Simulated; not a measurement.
# Charge transition levels of the H interstitial in AlGaN2, term by term

The calculation used DFT PBE, scalar-relativistic, plane waves, PAW. Run with 420 eV cutoff, 2×2×2 k-mesh, shifted by half a step, Gaussian smearing of 0.01 eV, collinear spin in charge 0 alone.

Host crystal, relaxed:

```
Al Ga N
1.0
     3.16827    0.00000    0.00000
     0.00000    3.16827    0.00000
     0.00000    0.00000    4.46314
Al Ga N
1 1 2
Cartesian
  1.5841 1.5841 2.2316
  0.0000 0.0000 0.0000
  1.5841 0.0000 3.2950
  0.0000 1.5841 1.1681
```

The H interstitial was set at (0.500, 0.500, 0.000) of the host cell, in a supercell of 32 sites (358 Å³), relaxed at fixed cell in each charge q, from a start with the atoms near it displaced at random. In charges +1, -1 some atom moved by up to 1.9 Å, so the relaxed defect can differ in kind from the start: near the site, 4 N at 1.97 Å, 2 Al at 2.23 Å, 4 Ga at 2.24 Å became 1 N at 1.04 Å (charge +1); 2 Al at 1.80 Å, 2 Ga at 1.89 Å, 1 N at 2.27 Å, 4 N at 2.33 Å (charge -1). The host's Kohn–Sham gap is 2.65 eV and its static dielectric constant 9.6 (mean). For each charge: the supercell's free energy over the neutral one with q electrons exchanged at the valence band top, F(q) − F(0) + qE_v; the image-charge term; and the term that aligns the potential far from the defect with the host's.

```
 q F(q) − F(0) + qE_v (eV) image charge (eV) alignment (eV)
+1                   -3.978              0.304           0.040
 0                    0.000              0.000           0.000
-1                    0.290              0.304          -0.149
```

Problem. Add the terms and find the levels between neighbouring charges, ε(q/q′) = [A(q′) − A(q)]/(q − q′), with and without the two corrections.

Solution. A(q): -3.634 eV for +1, 0.000 eV for 0, 0.445 eV for -1.
```
 level corrected (eV over E_v) uncorrected (eV)
(+1/0)                     3.63              3.98
(0/-1)                     0.45              0.29
```

As a check, a point charge in a simple cubic cell of this volume has q²αe²/(2εL) = 0.298 q² eV (e² = 14.40 eV Å, α = 2.837, L = 7.10 Å); the shape of the real cell can change it somewhat. The term grows as q², so it pushes donor levels down and acceptor levels up.

Problem. Which of these charges is lowest with the Fermi level at the valence band top, at mid-gap and at the conduction band bottom?

Solution. The line A(q) + qE_F that lies lowest gives the charge: +1 at E_F = 0.00 eV, +1 at E_F = 1.32 eV, -1 at E_F = 2.65 eV. The level (+1/0) lies above (0/-1), so charge 0 is never the lowest: a negative-U pattern, with a direct (+1/-1) level at 2.04 eV. (+1/0) falls outside this Kohn–Sham gap, so the change of charge isn't reached within it; the real gap is usually wider and may hold a localised level, while a level that comes from a carrier in the host's bands only marks the band edge and moves with it. Charges beyond those computed could lie lower near the band edges.

Problem. The neutral defect forms at 3.58 eV with atoms taken from and returned to the elements. What are the formation energies at those three Fermi levels, and what share of sites would hold the defect at 1200 K with E_F at mid-gap, if the host still stood at that temperature?

Solution. E_f = E_f(0) + A(q) + qE_F = -0.05, 1.27, 1.38 eV. In the dilute limit the share is exp(−E_f/k_BT) = exp(−1.271/0.1034) = 4.6×10⁻⁶, leaving out degeneracy and vibrational entropy. A negative value marks a Fermi level that can't be reached at these chemical potentials: the defect would form first and pull it back. This is the H-rich limit; a poorer supply of H, or a competing compound of it, raises E_f. The small cell and the narrow Kohn–Sham gap leave errors of tenths of an eV or more, which change the share by orders of magnitude.

Run times: 8 of the runs behind this took 1.9 to 81 s of wall time each (median 20 s), on 1 to 4 threads of Arm Neoverse N1 or Intel Xeon at 2.6 GHz (Ice Lake), where recorded. For example: PBE single point (32 atoms), 12 s on 4 threads; PBE relaxation (3 runs, 33 atoms), 68 to 81 s each on 4 threads. Launch command of the longest: `dft run input.yaml --threads 4 --pin off --max-ram 10240MiB --backend cpu --events-out ev --progress --plain --runs-dir out`. Each time covers all that its run computed. Some machines were shared, and the program was a development build.
